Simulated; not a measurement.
# LaAg (P4/mmm): convergence with ecutrho ratio

Aim: find how far ecutrho ratio must go before the results for LaAg settle, at r2SCAN. This setting moves, with any that are tied to it; all else stays.

All numbers are computed with an electronic-structure code; they aren't measurements. Logs are shortened: lines on timing, memory, paths and dates and some standing lists are left out, and cuts for length are marked.

## 1. Starting point

The structure is tetragonal, space group P4/mmm (No. 123). The conventional cell has a = 3.808 Å, b = 3.808 Å, c = 3.818 Å, α = 90.00°, β = 90.00°, γ = 90.00°. Around La (site symmetry 4/mmm) lie 8 Ag at 3.30 Å. Ag (site symmetry 4/mmm) has 8 La at 3.30 Å as nearest neighbours.

The cell comes from a database or a generator and needn't be the stable form of this composition.

## 2. With ecutrho ratio 4

Input file input.yaml:

```yaml
crystal:
  lattice:
    - [3.80798897, 0.0, 0.0]
    - [0.0, 3.80798897, 0.0]
    - [0.0, 0.0, 3.81828074]
  atoms:
    - { symbol: La, position: [0.5, 0.5, 0.5] }
    - { symbol: Ag, position: [0.0, 0.0, 0.0] }
hamiltonian:
  xc: r2scan
  pseudopotentials: { kind: paw }
kpoints:
  mp_grid: { grid: [6, 6, 6] }
scf:
  occupations: { method: fermi_dirac, width: 0.05 }
output:
  forces: true
  stress: true
  eigenvalues: true
basis:
  ecutrho_ratio: 4
```

Potentials or basis: built-in PAW.

Launch:

```bash
$ dft run input.yaml --threads 2 --pin off --max-ram 5632MiB --backend cpu --events-out ev --progress --plain --runs-dir out
```

Output:

```text
Warning: RAYON_NUM_THREADS=2 ignored (pool sized by the plan → 2); use --threads N
Engine: dft, x86_64-unknown-linux-gnu
Pseudopotentials: kind: paw
Pseudopotential: La, paw, valence charge 11, recommended cutoff 500 eV (meta_gga), La.paw
Pseudopotential: Ag, paw, valence charge 19, recommended cutoff 500 eV (meta_gga), Ag.paw
Functional definition: r2SCAN
  parameter k0 = 0.174
  parameter k1 = 0.065
  parameter a1 = 4.9479
  exchange = r2scan_x(k0 = k0, k1 = k1, a1 = a1)
  correlation = r2scan_c
Crystal: 2 atoms, lattice volume = 55.368 Å³
Basis set: ecut = 500 eV, 1365 PW (Γ), exchange–correlation on 120×120×120 points (64 copies of the dense FFT grid, shifted against one another)
Bands: 19, of which v1, the nominal top of the filled ones, is band 15 counted from 1 (14 counted from 0)
Symmetry: 16 space group operations
Space group: P4/mmm (ITA 123), of the structure as read, at distance tolerance 3.8e-5 Å
k-points: 40 of 216
Non-local potential: La, projectors of the file, l = 0: 3, l = 1: 2, l = 2: 2, l = 3: 3
Non-local potential: Ag, projectors of the file, l = 0: 3, l = 1: 2, l = 2: 2, l = 3: 1
PAW form: soft (Blöchl's): semilocal exchange-correlation on the pseudo side does not see the compensation charge
PAW frozen core: La, regenerated for the run's functional (the file was generated under x = pbe(κ = 0.804, μ = 0.2195149727645171), c = pbe(β = 0.06672455060314922))
PAW frozen core: Ag, regenerated for the run's functional (the file was generated under x = pbe(κ = 0.804, μ = 0.2195149727645171), c = pbe(β = 0.06672455060314922))
PAW one-centre angular grid: La, 974 points (default); XC on 160 Gauss nodes
PAW one-centre angular grid: Ag, 590 points (default); XC on 160 Gauss nodes
Initial density: superposition of atomic densities (neutral atoms: chi_scale 0, normalization atom), corrected by the library's trained network
Initial wavefunctions: pseudopotential atomic-orbital guess
Functional: x = r2scan, c = r2scan; τ floored in thin density (d = 2e-4 eV/Å³)
SCF iter   1: F=—  HF=-13869.097613 eV  |F-HF|=—  |Δ(HF+E_count)|=         —  Δρ=9.78e-3  dr2=1.23e-1  dr2_τ=4.57e-3  ethr=1.77e-3  ⟨swp⟩=3.8  Hψ=2906  notcnv=0
preconditioner: auto → Resta (q_TF=auto, 2.463 Å⁻¹)  ε∞=6.2  [insulator: Δε(μ)=0.156 eV  Ē_g=9.765 eV  σ=0.050 eV  W_gap=0.51  n_scr=18 (ndim 8)  ℏωp=22.3 eV  f_vac=0.000  D(μ)=1.59/eV (n_scr^D=6)  ε∞_Penn≈6.2]
SCF iter   2: F=—  HF=-13869.127649 eV  |F-HF|=—  |Δ(HF+E_count)|=   3.00e-2  Δρ=4.92e-3  dr2=2.21e-2  dr2_τ=1.20e-3  ethr=4.10e-4  ⟨swp⟩=3.3  Hψ=1690  notcnv=0
preconditioner: auto → Kerker (q_TF=auto, 2.463 Å⁻¹)  [metal: Δε(μ)=0.126 eV  Ē_g=9.565 eV  σ=0.050 eV  W_gap=0.44  n_scr=18 (ndim 8)  ℏωp=22.3 eV  f_vac=0.000  D(μ)=1.76/eV (n_scr^D=18)]
SCF iter   3: F=—  HF=-13869.123891 eV  |F-HF|=—  |Δ(HF+E_count)|=   3.76e-3  Δρ=1.87e-3  dr2=4.62e-3  dr2_τ=1.41e-4  ethr=7.37e-5  ⟨swp⟩=3.4  Hψ=1468  notcnv=0
SCF iter   4: F=—  HF=-13869.123837 eV  |F-HF|=—  |Δ(HF+E_count)|=   5.41e-5  Δρ=8.08e-4  dr2=4.10e-4  dr2_τ=1.41e-5  ethr=1.54e-5  ⟨swp⟩=2.4  Hψ=1266  notcnv=0
SCF iter   5: F=—  HF=-13869.123945 eV  |F-HF|=—  |Δ(HF+E_count)|=   1.08e-4  Δρ=2.15e-4  dr2=3.42e-5  dr2_τ=1.37e-6  ethr=1.37e-6  ⟨swp⟩=2.1  Hψ=1369  notcnv=0
SCF iter   6: F=—  HF=-13869.123966 eV  |F-HF|=—  |Δ(HF+E_count)|=   2.12e-5  Δρ=4.58e-5  dr2=2.89e-6  dr2_τ=8.31e-8  ethr=1.14e-7  ⟨swp⟩=2.0  Hψ=1195  notcnv=0
SCF iter   7: F=—  HF=-13869.123966 eV  |F-HF|=—  |Δ(HF+E_count)|=   5.89e-8  Δρ=1.32e-5  dr2=1.07e-7  dr2_τ=2.06e-9  ethr=9.62e-9  ⟨swp⟩=2.0  Hψ=1202  notcnv=0
SCF iter   8: F=-13869.123966 eV  HF=-13869.123966 eV  |F-HF|=1.19e-9  |Δ(HF+E_count)|=   1.53e-7  Δρ=2.36e-6  dr2=3.07e-9  dr2_τ=1.41e-10  ethr=3.33e-10  ⟨swp⟩=5.9  Hψ=3667  notcnv=0
SCF 1 converged in 8 iterations: F = -13869.123966 eV  dr2 = 3.07e-9
SCF converged after 8 iterations
Free energy (F): -13869.123966 eV
Harris-Foulkes:  -13869.123966 eV  (|F-HF|=1.19e-9)
Internal energy: -13869.108505 eV  (E = F + TS)
E sigma→0 (E₀):  -13869.116235 eV
Entropy (-TS):   -0.015461 eV (-7.731 meV/atom)
Fermi energy:    12.910300 eV
--- Per-component energies (eV) ---
  E_band       = -378.894788
  E_kinetic    = 718.669854
  E_local      = -3363.581202  (includes V_loc(G=0)·N_el)
  E_nonlocal   = 173.001681
  E_hartree    = 1488.620171
  E_xc         = -310.415309
  E_vxc        = -424.072959  (∫ρ·V_xc dr)
  E_paw        = -9358.374808  (= ΣΔE_a)
  E_vpaw       = -487.984902  (= ΣTr[D̂ρ^β])
  E_aug_tail   = 0.000086  (compensation charges beyond the density's cutoff)
  E_vtau       = 27.835478  (kinetic-family band-sum trace: ∫τ·v_τ [+ j·A + Jᵃ·Aᵃ] dr)
  E_ewald      = -3216.588179
  E_core_change = -0.440798  (= ΣΔE_core)
  E_smearing   = -0.015461  (= −TS)
  E_closure    = -0.000000  (closes the sum)
  Σ components = -13869.123966   (vs F -13869.123966, Δ=0.00e0)
--- Forces (eV/Å), atoms counted from 1 ---
  atom   1  La     0.00000000    -0.00000000    -0.00000000
  atom   2  Ag    -0.00000000     0.00000000     0.00000000
  max |Σ_I F_I| component: 1.15e-29 eV/Å
--- Stress (GPa, compression-positive) ---
        0.684107       0.000000       0.000000
        0.000000       0.684107      -0.000000
        0.000000      -0.000000       0.597181
  P = ⅓ Tr σ = 0.6551 GPa (6.551 kbar)
--- Band table (eV; the first three rows and the last of 40) ---
  k-point 0: bands = ["-82.0498", "-44.6312", "-44.6308", "-44.6308", "-21.4437", "-4.4128", "-4.4059", "-4.4059", "7.4324", "7.4329", "7.5314", "8.0693", "8.0693", "8.0737", "13.2215", "13.2309", "14.7045", "14.7105", "14.7105"]
  k-point 1: bands = ["-82.0498", "-44.6318", "-44.6308", "-44.6308", "-21.4294", "-4.5988", "-4.3929", "-4.3929", "7.4867", "7.5945", "7.9873", "8.0615", "8.0615", "8.0863", "13.1673", "13.3579", "14.5547", "14.6900", "14.6900"]
  k-point 2: bands = ["-82.0498", "-44.6331", "-44.6307", "-44.6307", "-21.4006", "-4.9470", "-4.3666", "-4.3666", "7.5991", "7.9102", "8.0506", "8.0506", "8.1118", "9.1736", "12.6115", "13.0494", "14.5555", "14.5555", "14.5851"]
  k-point 39: bands = ["-82.0496", "-44.6333", "-44.6330", "-44.6330", "-21.2774", "-4.9096", "-4.9096", "-4.9001", "7.9832", "7.9851", "7.9851", "8.4636", "8.4677", "11.1556", "11.1673", "11.1673", "13.1264", "14.7859", "14.7859"]
```

It took 3.4 s on 2 threads of Intel Xeon Platinum 8259CL at 2.50GHz (Skylake/Cascade Lake), shared host; peak memory 0.54 GiB.

Results:

```yaml
Free_energy: -13869.1240 eV
Pressure: 0.7 GPa
Band_gap_on_the_k_mesh: none (metal or under the smearing width)
```

## 3. With ecutrho ratio 5

input.yaml, as its differences from that of step 2:

```diff
@@ -20,2 +20,2 @@
 basis:
-  ecutrho_ratio: 4
+  ecutrho_ratio: 5
```

Potentials or basis: built-in PAW.

Launch:

```bash
$ dft run input.yaml --threads 2 --pin off --max-ram 5632MiB --backend cpu --events-out ev --progress --plain --runs-dir out
```

Run time: 3.7 s. Hardware: 2 threads of Intel Xeon Platinum 8259CL at 2.50GHz (Skylake/Cascade Lake), shared host; peak memory 0.56 GiB.

Results:

- Free energy: -13869.1240 eV
- Pressure: 0.7 GPa
- Band gap on the k mesh: none (metal or under the smearing width)

## 4. With ecutrho ratio 6

input.yaml, as its differences from that of step 3:

```diff
@@ -20,2 +20,2 @@
 basis:
-  ecutrho_ratio: 5
+  ecutrho_ratio: 6
```

Launch:

```bash
$ dft run input.yaml --threads 2 --pin off --max-ram 5632MiB --backend cpu --events-out ev --progress --plain --runs-dir out
```

It took 4 s on 2 threads of Intel Xeon Platinum 8259CL at 2.50GHz (Skylake/Cascade Lake), shared host; peak memory 0.63 GiB.

What came out:

| Item | Value |
| --- | --- |
| Free energy | -13869.1240 eV |
| Pressure | 0.7 GPa |
| Band gap on the k mesh | none (metal or under the smearing width) |

## 5. With ecutrho ratio 8

input.yaml, as its differences from that of step 4:

```diff
@@ -20,2 +20,2 @@
 basis:
-  ecutrho_ratio: 6
+  ecutrho_ratio: 8
```

Launch:

```bash
$ dft run input.yaml --threads 2 --pin off --max-ram 5632MiB --backend cpu --events-out ev --progress --plain --runs-dir out
```

Wall time 4.3 s (2 threads of Intel Xeon Platinum 8259CL at 2.50GHz (Skylake/Cascade Lake), shared host); peak memory 0.7 GiB.

Results (log left out):

| Item | Value |
| --- | --- |
| Free energy | -13869.1240 eV |
| Pressure | 0.7 GPa |
| Band gap on the k mesh | none (metal or under the smearing width) |

## 6. With ecutrho ratio 10

input.yaml, as its differences from that of step 5:

```diff
@@ -20,2 +20,2 @@
 basis:
-  ecutrho_ratio: 8
+  ecutrho_ratio: 10
```

Potentials or basis: built-in PAW.

Launch:

```bash
$ dft run input.yaml --threads 2 --pin off --max-ram 5632MiB --backend cpu --events-out ev --progress --plain --runs-dir out
```

Wall time 5.2 s (2 threads of Intel Xeon Platinum 8259CL at 2.50GHz (Skylake/Cascade Lake), shared host); peak memory 0.86 GiB.

It converged, with:

- Free energy: -13869.1240 eV
- Pressure: 0.7 GPa
- Band gap on the k mesh: none (metal or under the smearing width)

## 7. With ecutrho ratio 12

input.yaml, as its differences from that of step 6:

```diff
@@ -20,2 +20,2 @@
 basis:
-  ecutrho_ratio: 10
+  ecutrho_ratio: 12
```

Launch:

```bash
$ dft run input.yaml --threads 2 --pin off --max-ram 5632MiB --backend cpu --events-out ev --progress --plain --runs-dir out
```

Wall time 6.2 s (2 threads of Intel Xeon Platinum 8259CL at 2.50GHz (Skylake/Cascade Lake), shared host); peak memory 1 GiB.

Results (log left out):

```
Free energy            : -13869.1240 eV
Pressure               : 0.7 GPa
Band gap on the k mesh : none (metal or under the smearing width)
```

## 8. Result

| ecutrho ratio | energy less the tightest run, at zero smearing (meV/atom) | SCF cycles | CPU time (s) | peak memory (GiB) |
| --- | --- | --- | --- | --- |
| 4 | 0.00 | 8 | 6.5 | 0.54 |
| 5 | 0.00 | 8 | 7.1 | 0.56 |
| 6 | 0.00 | 8 | 7.6 | 0.63 |
| 8 | 0.00 | 8 | 8.3 | 0.7 |
| 10 | 0.00 | 8 | 10 | 0.86 |
| 12 | 0.00 | 8 | 12 | 1 |

Against the tightest run, the energy stays within 1 meV/atom from 4 on. The tightest run that finished is the yardstick and may itself not be fully converged.

Caveats: the magnetic or orbital state may not be the lowest; the PAW data sets come from PBE, with cores solved anew for the run's functional, which leaves a small shift of forces and pressure.
